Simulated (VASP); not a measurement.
Runs of VASP 6.6.1 on KScMo2O8. It takes space group P-3m1 (No. 164, trigonal). Conventional cell: a = 5.885 Å, b = 5.885 Å, c = 7.405 Å, α = 90.00°, β = 90.00°, γ = 120.00°. Mo (site symmetry 3m) is surrounded by 4 O at 1.75 to 1.81 Å. Sc (site symmetry -3m) has 6 O at 2.11 Å as nearest neighbours. K (site symmetry -3m) is surrounded by 6 O at 2.95 Å. O (site symmetry m) has 1 Mo at 1.81 Å as nearest neighbours. O (site symmetry 3m) has 1 Mo at 1.75 Å as nearest neighbours. The cell comes from a database or a generator and needn't be the stable form of this composition.

| task | level | potentials or basis | cutoff (eV) | smearing | gap on the mesh (eV) | pressure (GPa) | largest force (eV/Å) |
| --- | --- | --- | --- | --- | --- | --- | --- |
| optical spectrum | r2SCAN+D3(BJ) | VASP PAW PBE potentials, release 64 (Mo_sv, Sc_sv, K_sv, O_s) | 400 | gaussian 0.01 eV | (b) | -5.4 | (c) |
| electrostatic potential | PW91+D4 | VASP PAW PBE potentials, release 64 (Mo_sv, Sc_sv, K_sv, O) | 520 | gaussian 0.01 eV | 3.45 | -3.6 | (a) |
| single point | RPBE | VASP PAW PBE potentials, release 64 (Mo_sv_GW, Sc_sv_GW, K_sv_GW, O_GW) | 550 | gaussian 0.05 eV | 3.50 | -0.8 | 0.72 |
| single point | PBE+D3(BJ) | VASP PAW PBE potentials, release 64 (Mo_sv_GW, Sc_sv_GW, K_sv_GW, O_GW) | 550 | gaussian 0.05 eV | 3.46 | -4.5 | 0.86 |

Alike in all rows: no spin polarisation; cell as given; k mesh 5 × 5 × 4.

Q: Fill in the values left out.

A: (a) 0.78; (b) 3.84; (c) 0.88.

Caveats: an odd mesh through Γ misses points on the zone boundary, where band edges often lie; the PAW data sets were made with another functional, which shifts forces and pressure a little (some runs); spectra need much finer meshes, so this one isn't converged (some runs); independent-particle spectra lack excitons (some runs).

A k mesh can miss the band edges, and the runs leave out spin-orbit coupling on Mo.

Cost: 4 timed runs behind this (inputs of 12 atoms) took 3.8 to 11 min of wall time each, on one MPI rank of Intel Xeon Platinum 8488C (Sapphire Rapids). Of these: PBE+D3(BJ) single point, 7.5 min; RPBE single point, 11 min. Launch command of the longest: `mpirun -np 1 vasp_std > vasp.out`. This isn't a like-for-like benchmark. The hosts were shared with other jobs.
